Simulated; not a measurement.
# CaS: strain energy, fitted

CaS, Fm-3m, a = 5.633 Å. The program: PBEsol, PAW, 420 eV, Γ-centred 8×8×6 mesh on 4 atoms, Gaussian smearing 0.02 eV; no spin polarisation. Series: biaxial strain in the a-b plane, c and atoms relaxed; x is the strain in per cent. The axes a, b, c are those of the computed cell (3.983, 3.983, 5.633 Å), along [1 1 0], [-1 1 0], [0 0 1] of the cell named above. y is the free energy over the unstrained cell, V0 = 22.344 Å³/atom.

| x (%) | y (meV/atom) |
| --- | --- |
| -3.0 | ? |
| -2.0 | 9.29 |
| -1.0 | 2.23 |
| 0.0 | 0.00 |
| 1.0 | 2.07 |
| 2.0 | 7.96 |
| 3.0 | 17.23 |

Question: Fit y = c2 x² + c3 x³ to the other rows, turn c2 into a modulus, and predict the missing energy.

Answer: Least squares on the rows shown. y = 2.1579 x² − 0.081457 x³. In eV per unit strain² c2 is 21.58; M is the biaxial modulus (E = M V0 ε²): 21.58 × 160.2 / (22.344) = 155 GPa. At x = -3.0 the fit asked for gives 21.62 meV/atom. The run gave 21.76 meV/atom, so the fit is 0.14 meV/atom too low, a small miss on the scale of the series.

Cost: 13 of the runs behind this (inputs of 4 atoms) took 11 to 50 s of wall time each (median 21 s), on one thread (processor not recorded). Of these: PBEsol single point, 11 s; PBEsol cell relaxation (6 runs), 45 to 50 s each. The times give a sense of scale, and aren't a controlled comparison. The program was a development build.
